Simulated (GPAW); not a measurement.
# NaFeO2 (R-3m) in GPAW: further runs

The runs below take NaFeO2 through single point, with LDA.

Everything below comes from runs of GPAW 26.7.0. Logs are shortened: lines on timing, memory, paths and dates and some standing lists are left out, and cuts for length are marked. The log counts tension as positive stress, the text compression.

## Step 1: Starting point

It takes space group R-3m (No. 166, trigonal). Conventional cell: a = 3.018 Å, b = 3.018 Å, c = 16.011 Å, α = 90.00°, β = 90.00°, γ = 120.00°. Fe (site symmetry -3m) is surrounded by 6 O at 2.06 Å. Na (site symmetry -3m) is surrounded by 6 O at 2.35 Å. O (site symmetry 3m) is surrounded by 3 Fe at 2.06 Å and 3 Na at 2.35 Å.

The cell is a database's computed one.

## Step 2: Single point, LDA, collinear spin, ferromagnetic start

The input, run.py:

```python
from ase import Atoms
from ase.dft.bandgap import bandgap
from ase.io import write
from ase.units import GPa
from gpaw import GPAW, PW

atoms = Atoms(['Fe', 'Na', 'O', 'O'],
              cell=[[1.5090029946, 0.8712232851, 5.337054717],
                    [-1.5090029946, 0.8712232851, 5.337054717],
                    [0.0, -1.7424465703, 5.337054717]],
              scaled_positions=[[0.5, 0.5, 0.5],
                                [0.0, 0.0, 0.0],
                                [0.23486116, 0.23486116, 0.23486116],
                                [0.76513884, 0.76513884, 0.76513884]],
              pbc=True)
atoms.set_initial_magnetic_moments([4.0, 0.0, 0.0, 0.0])

calc = GPAW(mode=PW(550),
            xc='LDA',
            kpts={'size': (7, 7, 7), 'gamma': True},
            occupations={'name': 'fermi-dirac', 'width': 0.05},
            nbands=27,
            maxiter=120,
            txt='gpaw.txt')
atoms.calc = calc
energy = atoms.get_potential_energy()
forces = atoms.get_forces()
stress = atoms.get_stress()
calc.write('gs.gpw')
write('result.traj', atoms)
print(f'Energy: {energy:.6f} eV')
print('Forces (eV/A):')
print(forces.round(4))
print('Stress (GPa):', (stress / GPa).round(3))
print('Moments:', calc.get_magnetic_moments().round(3))
print('Fermi level:', round(calc.get_fermi_level(), 4), 'eV')
print(f'Gap: {bandgap(calc)[0]:.4f} eV, direct: {bandgap(calc, direct=True)[0]:.4f} eV')
```

Potentials or basis: the program's PAW data sets (release 1.2.1) made for this functional, pw.

Launch:

```bash
$ OMP_NUM_THREADS=1 python run.py
```

gpaw.txt:

```text
__  _  _
 | _ |_)|_||  |
 |__||  | ||/\| - 26.7.0

Input parameters:
  mode=PW(ecut=550.0),
  kpts=MonkhorstPack(size=(7, 7, 7), gamma=True),
  maxiter=120,
  nbands=27,
  occupations=Occupations(name='fermi-dirac', width=0.05),
  xc=XC(name='LDA')

Diagonalizing LCAO Hamiltonian
Converting LCAO to pw mode

       O

       Fe

       O

       Na

Atoms  # Å, Bohr magnetons
|   | symbol |         x |         y |         z |    initial magnetic moments |
|---|--------|-----------|-----------|-----------|-----------------------------|
| 0 |     Fe |  0.000000 | -0.000000 |  8.005582 | ( 0.0000,  0.0000,  4.0000) |
| 1 |     Na |  0.000000 |  0.000000 |  0.000000 | ( 0.0000,  0.0000,  0.0000) |
| 2 |      O |  0.000000 | -0.000000 |  3.760401 | ( 0.0000,  0.0000,  0.0000) |
| 3 |      O | -0.000000 | -0.000000 | 12.250764 | ( 0.0000,  0.0000,  0.0000) |

Unit cell  # Å
| periodic |         x |         y |        z |  lengths |    angles |
|----------|-----------|-----------|----------|----------|-----------|
|      yes |  1.509003 |  0.871223 | 5.337055 | 5.614292 | 31.183230 |
|      yes | -1.509003 |  0.871223 | 5.337055 | 5.614292 | 31.183230 |
|      yes |  0.000000 | -1.742447 | 5.337055 | 5.614292 | 31.183230 |

Number of symmetries: 12
Symmetry operations  # r_c * U_cc + t_c -> r_c
|    | kind |            matrix            |
|----|------|------------------------------|
|  0 |  E   |  1, 0, 0,  0, 1, 0,  0, 0, 1 |
|  1 |  σ   |  1, 0, 0,  0, 0, 1,  0, 1, 0 |
|  2 |  σ   |  0, 1, 0,  1, 0, 0,  0, 0, 1 |
|  3 |  C3  |  0, 1, 0,  0, 0, 1,  1, 0, 0 |
|  4 |  C3  |  0, 0, 1,  1, 0, 0,  0, 1, 0 |
|  5 |  σ   |  0, 0, 1,  0, 1, 0,  1, 0, 0 |
|  6 |  C2  |  0, 0,-1,  0,-1, 0, -1, 0, 0 |
|  7 |  S6  |  0, 0,-1, -1, 0, 0,  0,-1, 0 |
|  8 |  S6  |  0,-1, 0,  0, 0,-1, -1, 0, 0 |
|  9 |  C2  |  0,-1, 0, -1, 0, 0,  0, 0,-1 |
| 10 |  C2  | -1, 0, 0,  0, 0,-1,  0,-1, 0 |
| 11 |  i   | -1, 0, 0,  0,-1, 0,  0, 0,-1 |

BZ-sampling:
  Number of BZ points: 343
  Number of IBZ points: 44

  Monkhorst-Pack size: [7, 7, 7]
  Monkhorst-Pack shift: [0, 0, 0]

K-points  # in reciprocal-cell coordinates
|     |                                coordinates |     weight |
|-----|--------------------------------------------|------------|
|   0 | (  0.00000000,   0.00000000,   0.00000000) | 0.00291545 |
|   1 | (  0.14285714,   0.00000000,  -0.14285714) | 0.01749271 |
|   2 | (  0.14285714,   0.00000000,   0.00000000) | 0.01749271 |
|   3 | (  0.14285714,   0.14285714,  -0.14285714) | 0.01749271 |
|   4 | (  0.14285714,   0.14285714,   0.00000000) | 0.01749271 |
|   5 | (  0.14285714,   0.14285714,   0.14285714) | 0.00583090 |
|   6 | (  0.28571429,  -0.14285714,  -0.14285714) | 0.01749271 |
|   7 | (  0.28571429,   0.00000000,  -0.28571429) | 0.01749271 |
|   8 | (  0.28571429,   0.00000000,  -0.14285714) | 0.03498542 |
|   9 | (  0.28571429,   0.00000000,   0.00000000) | 0.01749271 |
| ... |                                            |            |
|  43 | (  0.42857143,   0.42857143,   0.42857143) | 0.00583090 |

Plane wave coefficients: 1245
Cutoff: 550.0 eV

Spin-components: 2 (collinear spins)
Bands:           27
Projectors:      21
Spin-degeneracy: 1
Datatype:        complex128

Parallelization:
  kpt:    1
  domain: 1
  band:   1

Density:
  Valence electrons: 27.0
  Components: 2
  Grid points: [32 32 32]
  Charge: 0.0  # |e|

Potential:
  Grid points: [32 32 32]

species:
  Fe:
    name:    Iron
    Z:       26.0
    valence: 8
    core:    18
    charge:  0.0  # [|e|]
    compensation charges:
      type: gauss
      rc: 0.33  # [Å]
      lmax: 2
    cutoffs:
      filter: 2.06  # [Å]
      core: 2.67  # [Å]
    projectors
    | kind |    occ | energy [eV] | rcut [Å] |
    |------|--------|-------------|----------|
    |   4s |  2.000 |      -5.481 |    1.164 |
    |   4p |  0.000 |      -1.431 |    1.058 |
    |   3d |  6.000 |      -7.753 |    1.058 |
    |    s |        |      21.730 |    1.164 |
    |    p |        |      25.780 |    1.058 |
    |    d |        |      19.459 |    1.058 |

    Using partial waves for Fe as LCAO basis

  Na:
    name:    Sodium
    Z:       11.0
    valence: 7
    core:    4
    charge:  0.0  # [|e|]
    compensation charges:
      type: gauss
      rc: 0.37  # [Å]
      lmax: 2
    cutoffs:
      filter: 2.17  # [Å]
      core: 2.59  # [Å]
    projectors
    | kind |    occ | energy [eV] | rcut [Å] |
    |------|--------|-------------|----------|
    |   3s |  1.000 |      -2.819 |    1.201 |
    |   2p |  6.000 |     -28.826 |    1.217 |
    |   3p |  0.000 |      -0.774 |    1.217 |
    |    s |        |      24.392 |    1.201 |
    |    d |        |       0.000 |    1.238 |

    Using partial waves for Na as LCAO basis

  O:
    name:    Oxygen
    Z:       8.0
    valence: 6
    core:    2
    charge:  0.0  # [|e|]
    compensation charges:
      type: gauss
      rc: 0.21  # [Å]
      lmax: 2
    cutoffs:
      filter: 1.17  # [Å]
      core: 0.83  # [Å]
    projectors
    | kind |    occ | energy [eV] | rcut [Å] |
    |------|--------|-------------|----------|
    |   2s |  2.000 |     -23.752 |    0.688 |
    |   2p |  4.000 |      -9.195 |    0.598 |
    |    s |        |       3.459 |    0.688 |
    |    p |        |      18.016 |    0.598 |
    |    d |        |       0.000 |    0.619 |

    Using partial waves for O as LCAO basis

Reference energy: -43012.464052  # eV

eigensolver:
  PPCG
  Converge bands: occupied
  niter=2

density mixing:
  MSR1-Mixer
  Pratt-step length: 0.05
  Maximum mixing coefficient: 0.75
  Old densities: 10
  SVD Regularization: 0.005
  Good broyden scale: 1.0
  Trust region scale: 1.0
  Backstep threshold: 4.0
  History deletion threshold: 6.0
  Fourier metric: weight=20.0, sigma=0.015

occupation numbers:
  Fermi-Dirac:
    width: 0.0500  # eV

poisson solver:
  ecut: 4400.0  # eV

xc functional:
  name: None

convergence criteria:
- Maximum [total energy] change in last 3 cyles: 0.0005 eV / valence electron
- Maximum integral of absolute [dens]ity change: 0.0001 electrons / valence electron
- Maximum integral of absolute [eigenst]ate change: 4e-08 eV^2 / valence electron
maximum number of iterations: 120

SCF iterations
|iter     | |      energy | eigst |  dens |  magmom |
|---------|-|-------------|-------|-------|---------|
|iter:   1| |  -31.197020 | -0.26 |       |  +4.0085|
|iter:   2| |  -30.123191 | -1.89 | -0.77 |  +4.0580|
|iter:   3| |  -28.861193 | -0.91 | -0.82 |  +4.4743|
|iter:   4| |  -28.546979 | -1.54 | -0.94 |  +4.1711|
|iter:   5| |  -28.419837 | -2.31 | -1.22 |  +4.2563|
|iter:   6| |  -28.435092 | -3.00 | -1.58 |  +4.2412|
|iter:   7| |  -28.432970 | -3.88 | -1.97 |  +4.2424|
|iter:   8| |  -28.432988c| -4.21 | -2.33 |  +4.2391|
|iter:   9| |  -28.432976c| -5.81 | -3.00 |  +4.2391|
|iter:  10| |  -28.432971c| -6.77 | -3.46 |  +4.2394|
|iter:  11| |  -28.432971c| -7.58c| -3.83 |  +4.2401|
|iter:  12| |  -28.432972c| -7.94c| -4.04c|  +4.2409|

Converged in 12 steps
Energy contributions relative to reference atoms: (reference = -43012.464052)

Energy contributions:
  Kinetic:          22.619439
  Coulomb:         -21.039280
  Zero:              0.192257
  External:          0.000000
  Xc:              -30.191050
  Entropy:          -0.028673
  Spinorbit:         0.000000
  ----------------------------
  Free energy:     -28.447308
  Extrapolated:    -28.432972

dipole moment: (-0.000000, 0.000000, -15.063989)  # |e|*Ang

Total magnetic moment: (0.000000, 0.000000, 4.240916)

Local magnetic moments
|        x |        y |        z |
|----------|----------|----------|
| 0.000000 | 0.000000 | 3.526953 |  # Fe   0
| 0.000000 | 0.000000 | 0.014681 |  # Na   1
| 0.000000 | 0.000000 | 0.183190 |  # O    2
| 0.000000 | 0.000000 | 0.183190 |  # O    3

Fermi level: 5.059
Eigenvalues  # (at kpt = [0.000, 0.000, 0.000])
| band index |      eig [eV] | occ [0-1] |      eig [eV] | occ [0-1] |
|------------|---------------|-----------|---------------|-----------|
|          0 |       -17.503 |     1.000 |       -17.482 |     1.000 |
|        ... |               |           |               |           |
|          6 |        -0.616 |     1.000 |         1.009 |     1.000 |
|          7 |        -0.616 |     1.000 |         1.009 |     1.000 |
|          8 |         1.613 |     1.000 |         3.195 |     1.000 |
|          9 |         1.613 |     1.000 |         3.341 |     1.000 |
|         10 |         2.664 |     1.000 |         3.341 |     1.000 |
|         11 |         2.698 |     1.000 |         4.979 |     0.830 |
|         12 |         2.891 |     1.000 |         4.979 |     0.830 |
|         13 |         2.891 |     1.000 |         5.658 |     0.000 |
|         14 |         5.248 |     0.022 |         7.521 |     0.000 |
|         15 |         5.248 |     0.022 |         7.521 |     0.000 |
|         16 |         7.950 |     0.000 |         8.377 |     0.000 |
|         17 |        11.319 |     0.000 |        12.176 |     0.000 |
|         18 |        11.319 |     0.000 |        14.398 |     0.000 |
|         19 |        11.348 |     0.000 |        14.398 |     0.000 |
|         20 |        11.865 |     0.000 |        14.414 |     0.000 |
|        ... |               |           |               |           |
|         26 |        22.001 |     0.000 |        22.400 |     0.000 |

No gap
No difference between direct/indirect transitions

Forces  # eV/Ang
|        x |        y |        z |
|----------|----------|----------|
|  0.00000 | -0.00000 |  0.00000 |  # Fe   0
|  0.00000 |  0.00000 | -0.00000 |  # Na   1
| -0.00000 |  0.00000 | -0.47647 |  # O    2
|  0.00000 | -0.00000 |  0.47647 |  # O    3

Stress tensor  # eV/Ang^3
|         x |         y |         z |
|-----------|-----------|-----------|
|  0.113718 | -0.000000 | -0.000000 |
| -0.000000 |  0.113718 |  0.000000 |
| -0.000000 |  0.000000 |  0.100623 |

# Writing to gs.gpw (mode='')
```

Wall time 1.9 min (1 thread of Arm Neoverse V2, shared host); peak memory 0.27 GiB.

The run converged, but some of its settings lie outside the range that counts as converged, so its numbers aren't taken as properties of the crystal.

Results:

```yaml
Free_energy: -28.4473 eV
Pressure: -17.5 GPa
Largest_force: 0.476 eV/Å
Band_gap_on_the_k_mesh: none (metal or under the smearing width)
Net_moment: 4.24 μB per cell
Site_moments: Fe +3.53; Na +0.01; O +0.18 μB
```

Caveat: the cutoff is short for stress and forces, so pressures can be off by a GPa or more; a cell with one magnetic atom can't hold antiferromagnetic order, which such compounds often take; semilocal functionals often make such compounds metallic where correlation or magnetic order opens a gap, which also shifts bond lengths; the program warned that so skewed a cell can give wrong results.

## Step 3: Single point, LDA, collinear spin, ferromagnetic start

run.py: that of step 2 with these lines changed.

```diff
@@ -21,3 +21,4 @@
             occupations={'name': 'fermi-dirac', 'width': 0.05},
-            nbands=27,
+            setups={'Na': '1'},
+            nbands=-14,
             maxiter=120,
```

Potentials or basis: the program's PAW data sets (release 1.2.1) made for this functional, other valence, pw.

Launch:

```bash
$ OMP_NUM_THREADS=1 python run.py
```

Wall time 2.2 min (1 thread of Arm Neoverse V1, shared host); peak memory 0.26 GiB.

The run converged, but some of its settings lie outside the range that counts as converged, so its numbers aren't taken as properties of the crystal.

Results:

* Free energy: -28.3718 eV
* Pressure: -16.8 GPa
* Largest force: 0.537 eV/Å
* Band gap on the k mesh: none (metal or under the smearing width)
* Net moment: 4.23 μB per cell
* Site moments: Fe +3.52; Na +0.02; O +0.18 μB

Caveat: the cutoff is short for stress and forces, so pressures can be off by a GPa or more; a cell with one magnetic atom can't hold antiferromagnetic order, which such compounds often take; semilocal functionals often make such compounds metallic where correlation or magnetic order opens a gap, which also shifts bond lengths; the program warned that so skewed a cell can give wrong results.
